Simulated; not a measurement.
## All-electron card of YNi2

```yaml
crystal:
  lattice:
    - [0.00000, 3.58500, 3.58500]
    - [3.58500, 0.00000, 3.58500]
    - [3.58500, 3.58500, 0.00000]
  atoms:
    - { symbol: Y, position: [0.50000, 0.50000, 0.50000] }
    - { symbol: Y, position: [0.75000, 0.75000, 0.75000] }
    - { symbol: Ni, position: [0.12500, 0.12500, 0.12500] }
    - { symbol: Ni, position: [0.62500, 0.12500, 0.12500] }
    - { symbol: Ni, position: [0.12500, 0.12500, 0.62500] }
    - { symbol: Ni, position: [0.12500, 0.62500, 0.12500] }
```

Atom numbers follow the list: Y1, Y2, Ni3, Ni4, Ni5, Ni6.

The cell is COD entry 1538660, as deposited and not checked against the literature; nothing was relaxed.

Methods: DFT, PBE, all-electron LAPW, scalar-relativistic; DFT, PBE, PAW with the program's default frozen-core files, scalar-relativistic.

For LAPW: a Γ-centred 8×8×8 k mesh, Fermi–Dirac smearing of 0.08 eV, basis error target 0.5 meV/atom, spin-polarised from start moments Ni3 1.5, Ni4 1.5, Ni5 1.5, Ni6 1.5 μB (the moments died away, and the run ended non-magnetic). PAW takes a cutoff of 420 eV at this cell. The runs share mesh, smearing and spin set-up. Values come from LAPW unless marked.

```json
{
  "Bader charges (from the PAW run)": "Y1 +1.39, Ni3 -0.69 e",
  "Band gap": "none: bands cross the Fermi level, a metal",
  "Volume per atom": "15.36 Å³"
}
```

Question: Predict this quantity. Pressure at this cell.

Answer: 0.93 GPa.

Question: Löwdin charges (with 0.85 e of the cell spilling out of the atomic basis, so their sizes and signs hang on that basis): what does the calculation give?

Answer: Y1 -0.21, Ni3 0.32 e.

Question: Predict this quantity. Density of states at the Fermi level (0.2 eV bin).

Answer: 2.08 states/eV per cell.

Time and hardware: of two timed runs behind this (inputs of 6 atoms), the shorter took 35 s of wall time and the longer 2.5 min, on 2 threads (processor not recorded). The program was a development build.
